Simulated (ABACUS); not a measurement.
# PtS (P4_2/mmc) in ABACUS: reference runs, part 2 of 2

ABACUS 3.10.1.

### 3 Single point, PBE (atoms moved at random, drawn with an rms of 0.05 Å)

Contents of INPUT:

```
INPUT_PARAMETERS
suffix              PtS
calculation         scf
basis_type          pw
pseudo_dir          ./
symmetry            1
dft_functional      pbe
ecutwfc             84
pseudo_rcut         10
nspin               1
nbands              29
ks_solver           dav
smearing_method     fd
smearing_sigma      0.00367493
scf_thr             1e-08
scf_nmax            100
mixing_type         broyden
mixing_beta         0.7
cal_force           1
cal_stress          1
kpar                4
```

Contents of STRU:

```
ATOMIC_SPECIES
Pt 195.0840 Pt.upf
S 32.0600 S.upf

LATTICE_CONSTANT
1.8897261246

LATTICE_VECTORS
3.4944617300 0.0000000000 0.0000000000
0.0000000000 3.4944617300 0.0000000000
0.0000000000 0.0000000000 6.1162938900

ATOMIC_POSITIONS
Direct

Pt
0.0
2
0.0321400000 0.5149370000 0.0034860000 1 1 1
0.4943370000 0.0081800000 0.5005780000 1 1 1

S
0.0
2
0.0011620000 -0.0162680000 0.2525550000 1 1 1
-0.0188840000 -0.0044220000 0.7521500000 1 1 1
```

Contents of KPT:

```
K_POINTS
0
Gamma
8 8 5 0 0 0
```

Potentials or basis: PseudoDojo NC SR 0.4.1 PBE standard, plane waves.

The run is started by

```sh
OMP_NUM_THREADS=1 mpirun -np 4 abacus > log
```

running log:

```text
ABACUS v3.10.1

               Atomic-orbital Based Ab-initio Computation at UStc

 ------------------------------------------------------------------------------------

 READING GENERAL INFORMATION
                           global_out_dir = OUT.PtS/
                           global_in_card = INPUT
                               pseudo_dir = ./
                              orbital_dir =
                                    DSIZE = 4
                                    GSIZE = 1

 READING UNITCELL INFORMATION
                                    ntype = 2
                  lattice constant (Bohr) = 1.88973
              lattice constant (Angstrom) = 1

 READING ATOM TYPE 1
                               atom label = Pt
                      L=0, number of zeta = 1
                      L=1, number of zeta = 1
                      L=2, number of zeta = 1
             number of atom for this type = 2

 READING ATOM TYPE 2
                               atom label = S
                      L=0, number of zeta = 1
                      L=1, number of zeta = 1
                      L=2, number of zeta = 1
             number of atom for this type = 2

                        TOTAL ATOM NUMBER = 4
DIRECT COORDINATES
    atom                   x                   y                   z     mag                  vx                  vy                  vz
taud_Pt1            0.0321400000        0.5149370000        0.0034860000  0.0000        0.0000000000        0.0000000000        0.0000000000
taud_Pt2            0.4943370000        0.0081800000        0.5005780000  0.0000        0.0000000000        0.0000000000        0.0000000000
taud_S1            0.0011620000        0.9837320000        0.2525550000  0.0000        0.0000000000        0.0000000000        0.0000000000
taud_S2            0.9811160000        0.9955780000        0.7521500000  0.0000        0.0000000000        0.0000000000        0.0000000000

                          Volume (Bohr^3) = 504.017
                             Volume (A^3) = 74.6876

 Lattice vectors: (Cartesian coordinate: in unit of a_0)
             +3.49446                  +0                  +0
                   +0            +3.49446                  +0
                   +0                  +0            +6.11629
 Reciprocal vectors: (Cartesian coordinate: in unit of 2 pi/a_0)
            +0.286167                  -0                  +0
                   -0           +0.286167                  -0
                   +0                  -0           +0.163498
 The esolver type has been set to : ksdft_pw

                PAO radial cut off (Bohr) = 10

 Read in pseudopotential file is Pt.upf
                     pseudopotential type = NC
          exchange-correlation functional = PBE
                 nonlocal core correction = 1
                        valence electrons = 18
                                     lmax = 3
                           number of zeta = 4
                     number of projectors = 8
                           L of projector = 0
                           L of projector = 0
                           L of projector = 1
                           L of projector = 1
                           L of projector = 2
                           L of projector = 2
                           L of projector = 3
                           L of projector = 3
                PAO radial cut off (Bohr) = 10

 Read in pseudopotential file is S.upf
                     pseudopotential type = NC
          exchange-correlation functional = PBE
                 nonlocal core correction = 1
                        valence electrons = 6
                                     lmax = 2
                           number of zeta = 2
                     number of projectors = 6
                           L of projector = 0
                           L of projector = 0
                           L of projector = 1
                           L of projector = 1
                           L of projector = 2
                           L of projector = 2
     initial pseudo atomic orbital number = 28

 SETUP THE ELECTRONS NUMBER
            electron number of element Pt = 18
      total electron number of element Pt = 36
[... 125 lines left out ...]
           k-point number in this process = 41
       minimum distributed K point number = 40
[... stars of the k points ...]

[... K-POINTS CARTESIAN COORDINATES: 41 rows ...]

[... K-POINTS DIRECT COORDINATES: 41 rows ...]

 SETUP PLANE WAVES FOR WAVE FUNCTIONS
     energy cutoff for wavefunc (unit:Ry) = 84
              fft grid for wave functions = [ 40, 40, 72 ]
                    number of plane waves = 8121
                         number of sticks = 341

 PARALLEL PW FOR WAVE FUNCTIONS
     PROC   COLUMNS(POT)             PW
        1            341           8121
 --------------- sum -------------------
        1            341           8121

 SETUP NONLOCAL PSEUDOPOTENTIALS IN PLANE WAVE BASIS
 Pt non-local projectors:
 projector 1 L=0
 projector 2 L=0
 projector 3 L=1
 projector 4 L=1
 projector 5 L=2
 projector 6 L=2
 projector 7 L=3
 projector 8 L=3
 S non-local projectors:
 projector 1 L=0
 projector 2 L=0
 projector 3 L=1
 projector 4 L=1
 projector 5 L=2
 projector 6 L=2
      TOTAL NUMBER OF NONLOCAL PROJECTORS = 100

 Init Non-Local PseudoPotential table :
 Init Non-Local-Pseudopotential done.

                                     npwx = 6597

 Make real space PAO into reciprocal space.
       max mesh points in Pseudopotential = 1001
     dq(describe PAO in reciprocal space) = 0.01
                                    max q = 1104

 number of pseudo atomic orbitals for Pt is 4
WARNING: norm of atomic wavefunction # 3 of atomic type Pt is 0.999998, renormalized
WARNING: norm of atomic wavefunction # 4 of atomic type Pt is 0.999941, renormalized

 number of pseudo atomic orbitals for S is 2
WARNING: norm of atomic wavefunction # 2 of atomic type S is 0.999996, renormalized

 -------------------------------------------
 SELF-CONSISTENT
 -------------------------------------------
                                 init_chg = atomic

 PW ALGORITHM --------------- ION=   1  ELEC=   1--------------------------------

 Notice: Threshold on eigenvalues was too large.
 hsover_error=0.48 > DRHO=0.304888
 Origin diag ethr = 0.01
 New diag ethr = 0.000635183

 Density error is 0.295376943228
                          Error Threshold = 0.000635183275305
----------------------------------------------------------
     Energy           Rydberg                 eV
----------------------------------------------------------
 E_KohnSham     -566.5078265722      -7707.7344029773
 E_Harris       -575.0132027882      -7823.4559831488
 E_Fermi        0.9747859762         13.2626436073
----------------------------------------------------------
[... 87 lines left out ...]
 Density error is 3.03098900403e-09
                          Error Threshold = 1.60748028154e-10
----------------------------------------------------------
     Energy           Rydberg                 eV
----------------------------------------------------------
 E_KohnSham     -566.6274874601      -7709.3624728803
 E_KS(sigma->0) -566.6274820095      -7709.3623987213
 E_Harris       -566.6277707162      -7709.3663267774
 E_band         -42.8809075666       -583.4246783166
 E_one_elec     -226.2847041904      -3078.7613472344
 E_Hartree      131.9421376783       1795.1648787255
 E_xc           -107.9051191612      -1468.1244639609
 E_Ewald        -364.3797908856      -4957.6413920926
 E_entropy(-TS) -0.0000109012        -0.0001483179
 E_descf        0.0000000000         0.0000000000
 E_exx          0.0000000000         0.0000000000
 E_Fermi        0.9241476555         12.5736739082
----------------------------------------------------------

 charge density convergence is achieved
 final etot is -7709.3624729 eV
 EFERMI = 12.573673908 eV

 STATE ENERGY(eV) AND OCCUPATIONS    NSPIN == 1
 1/41 kpoint (Cartesian) = 0.0000 0.0000 0.0000 (6581 pws)
       1       -85.9254     0.00625000
       2       -85.9156     0.00625000
       3       -40.3918     0.00625000
       4       -40.3907     0.00625000
       5       -40.3076     0.00625000
       6       -40.2859     0.00625000
[... 176 lines left out ...]
      28        18.1460    4.96628e-51
      29        18.1882    2.13819e-51

[... levels at 35 further k points ...]

------------------------------------------------------------------------------------------
 TOTAL-FORCE (eV/Angstrom)
------------------------------------------------------------------------------------------
                       Pt1        -1.0066816935        -1.8397092301        -0.2696634562
                       Pt2        -0.5739154426        -0.6832829790         0.1661128797
                        S1         0.3828972357         1.5158764844         0.0905567557
                        S2         1.1976999004         1.0071157246         0.0129938209
------------------------------------------------------------------------------------------

----------------------------------------------------------------
 TOTAL-STRESS (KBAR)
----------------------------------------------------------------
        24.6771460522        -4.5653755021        22.8884501231
        -4.5653755021        30.4214381836        14.7861946094
        22.8884501231        14.7861946094        31.9035503513
----------------------------------------------------------------
 TOTAL-PRESSURE: 29.000712 KBAR

 --------------------------------------------
 !FINAL_ETOT_IS -7709.3624728802715254 eV
 --------------------------------------------
```

It took 81 s on 4 MPI ranks of AMD EPYC 9R45 (Zen 5), shared host; peak memory 1.1 GiB.

Results:

```
Free energy            : -7709.3625 eV
Pressure               : 2.9 GPa
Largest force          : 2.114 eV/Å
Band gap on the k mesh : 0.44 eV, direct
```

Forces in eV/Å, atoms in the order of the input:
```
Pt  -1.007 -1.840 -0.270
Pt  -0.574 -0.683  0.166
S    0.383  1.516  0.091
S    1.198  1.007  0.013
```

Stress tensor (GPa, compression positive):
```
 2.47 -0.46  2.29
-0.46  3.04  1.48
 2.29  1.48  3.19
```

Caveat: spin-orbit coupling is left out, which moves the levels of the heavy elements; an odd mesh through Γ misses points on the zone boundary, where band edges often lie.
